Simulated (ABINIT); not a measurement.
The system is YbS.

```xyz
2
Lattice="0.0000 2.8385 2.8385 2.8385 0.0000 2.8385 2.8385 2.8385 0.0000" Properties=species:S:1:pos:R:3 pbc="T T T"
Yb    2.8385    2.8385    2.8385
S     0.0000    0.0000    0.0000
```

- Program: ABINIT 10.8.3 (patched build)
- Task: relaxation of cell and atoms
- Functional: PBEsol
- Potentials or basis: JTH PAW PBE v2.0
- Cutoff: 544 eV
- k mesh: 6 × 6 × 6
- Occupations: fermi-dirac, width 0.05 eV
- Spin: collinear spin, ferromagnetic start
- Starting moments: [1.0, 0.0] μB

At the start: pressure -5.8 GPa; volume 22.87 Å³/atom.

Problem. How do energy, volume and symmetry change on relaxing?

Solution. Over 5 steps the energy falls by 41.7 meV/atom and the volume is 20.78 Å³/atom (-9.2 %); space group Fm-3m (No. 225, to 0.05 Å); moment 0.00 μB per cell.

Step by step:
```tsv
step	energy change (eV)	largest force (eV/Å)	pressure (GPa)	volume (Å³)
1	0.0000	0.0000	-5.83	45.74
2	-0.0273	0.0000	-4.94	44.93
3	-0.0821	0.0000	0.90	41.07
4	-0.0834	0.0000	-0.11	41.61
5	-0.0835	0.0000	0.00	41.55
```

Final structure:
```xyz
2
Lattice="0.0000 2.7490 2.7490 2.7490 0.0000 2.7490 2.7490 2.7490 0.0000" Properties=species:S:1:pos:R:3 pbc="T T T"
Yb    2.7490    2.7490    2.7490
S     0.0000    0.0000    0.0000
```

Caveat: small starting moments can end in a higher magnetic state in this program; the PAW data sets were made with another functional, which shifts forces and pressure a little; without U or exact exchange the f levels are misplaced, which can close gaps and shift moments and volumes.

The PBEsol cell relaxation behind this (2 atoms in its input) took 8 min on one thread of Intel Xeon 6975P-C (Granite Rapids). Launch command: `abinit run.abi > log 2>&1`. The host was shared with other jobs, which can slow a run.
